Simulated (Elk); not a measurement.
KF (Carobbiite) in Elk: the effect of functional

The system is KF (Carobbiite).

```
K F
1.0
     0.00000    2.67185    2.67185
     2.67185    0.00000    2.67185
     2.67185    2.67185    0.00000
K F
1 1
Direct
  0.00000 0.00000 0.00000
  0.50000 0.50000 0.50000
```

Alike in all runs:

- Program: Elk 11.2.3 (patched build)
- Task: band structure
- Potentials or basis: APW+lo
- rgkmax: 8
- k mesh: 9 × 9 × 9
- Occupations: fermi-dirac, width 0.05 eV
- Spin: no spin polarisation

```csv
functional,gap on the mesh (eV)
PBEsol,6.05
LDA,5.80
TB-mBJ,?
```

Question: What does the run with functional TB-mBJ give?

Answer: gap on the mesh 10.21 eV.

Caveats: this is a model potential without an energy functional, so only levels have meaning (some runs).

Run times: 3 timed runs behind this (inputs of 2 atoms) took 6.7 to 33 s of wall time each, on 4 threads of Arm Neoverse V1. The hosts were shared with other jobs, which can slow a run.
